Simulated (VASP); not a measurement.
## HfTe2: single point with PBE

Slab: HfTe2, a slab with vacuum.

```
Te Hf
1.0
     3.99240    0.00000    0.00000
    -1.99620    3.45752    0.00000
     0.00000    0.00000   25.47822
Te Hf
2 1
Direct
  0.66667 0.33333 0.43174
  0.33333 0.66667 0.56826
  0.00000 0.00000 0.50000
```

- Program: VASP 6.6.1
- Task: single point
- Functional: PBE
- Potentials or basis: VASP PAW PBE potentials, release 64 (Te, Hf_pv)
- Cutoff: 750 eV
- k mesh: 11 × 11 × 1
- Occupations: gaussian, width 0.05 eV
- Spin: no spin polarisation

```
Largest force                   : 0.191 eV/Å
Band gap on the k mesh          : none (metal or under the smearing width)
Work function of the upper face : 4.74 eV
Work function of the lower face : 4.74 eV
```

Forces in eV/Å, atoms in the order of the input:
```
Te   0.000  0.000 -0.191
Te   0.000  0.000  0.191
Hf   0.000  0.000  0.000
```

Levels at points of the mesh, in eV from the Fermi level:
| k point | band 9 | band 10 | band 11 | band 12 | band 13 | band 14 |
| --- | --- | --- | --- | --- | --- | --- |
| (0.00, 0.00, 0.00) | -1.37 | 0.23 | 0.23 | 0.83 | 0.83 | 1.01 |

Wall time 4.5 min on 1 thread of Intel(R) Xeon(R) 6975P-C (Granite Rapids) (shared host), peak memory 0.75 GiB.

Spin-orbit coupling is left out, which matters for the levels of Hf, Te.
